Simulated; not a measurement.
Crystal: SiO2.

```
Si O
1.0
     4.91656    0.00000    0.00000
    -2.45828    4.25786    0.00000
     0.00000    0.00000    5.43163
Si O
3 6
Direct
  0.46880 0.00000 0.66667
  0.53120 0.53120 0.00000
  0.00000 0.46880 0.33333
  0.73144 0.14454 0.45218
  0.85546 0.58690 0.11885
  0.41310 0.26856 0.78551
  0.26856 0.41310 0.21449
  0.58690 0.85546 0.88115
  0.14454 0.73144 0.54782
```

The cell comes from a database or a generator and needn't be the stable form of this composition.

- Program: an electronic-structure code
- Task: single point
- Functional: PBE
- Potentials or basis: all-electron LAPW, scalar-relativistic
- Cutoff: 555 eV (chosen from the basis error)
- Basis error allowed: 0.001 eV/atom
- k mesh: 6 × 6 × 5
- Occupations: fermi-dirac, width 0.05 eV
- Spin: no spin polarisation

On this cell: pressure 5.5 GPa; largest force 0.284 eV/Å; band gap on the k mesh 5.96 eV, indirect (least direct gap 6.26 eV).

The same run follows on a disturbed copy (atoms moved at random, drawn with an rms of 0.05 Å):

```
Si O
1.0
     4.91656    0.00000    0.00000
    -2.45828    4.25786    0.00000
     0.00000    0.00000    5.43163
Si O
3 6
Direct
  0.46275 0.00081 0.65838
  0.54026 0.53192 0.00870
  0.99486 0.46168 0.32975
  0.72974 0.14584 0.45459
  0.86388 0.58409 0.12448
  0.40572 0.25796 0.78498
  0.27477 0.41722 0.21532
  0.59150 0.86766 0.87807
  0.15500 0.74249 0.55810
```

**Question.** What changes?

**Answer.** The energy moves by +78.9 meV/atom; pressure 7.3 GPa; largest force 6.688 eV/Å; band gap on the k mesh 5.62 eV, indirect (least direct gap 5.82 eV).

Forces in eV/Å, atoms in the order of the input:
```
Si   2.495  1.387  2.822
Si  -1.183  0.832 -3.366
Si   2.018  1.069  3.065
O    0.902  0.318 -1.212
O   -1.419  0.999 -1.712
O   -0.863  2.508  1.687
O   -0.363 -0.410  0.866
O    1.335 -1.811  1.353
O   -2.922 -4.891 -3.503
```

Stress tensor (GPa, compression positive):
```
11.88  4.06  1.22
 4.06  4.47 -2.02
 1.22 -2.02  5.61
```

Caveats: an odd mesh through Γ misses points on the zone boundary, where band edges often lie.

Run times: of two timed runs behind this (PBE single point; inputs of 9 atoms), the shorter needed 36 s of wall time and the longer 2.5 min, on 8 threads of AMD EPYC 7R43 (Zen 3). Launch command: `dft run input.yaml --threads 8 --pin off --max-ram 24576MiB --backend cpu --events-out ev --progress --plain --runs-dir out`. The hosts were shared, so the times are rough. The program was a development build.
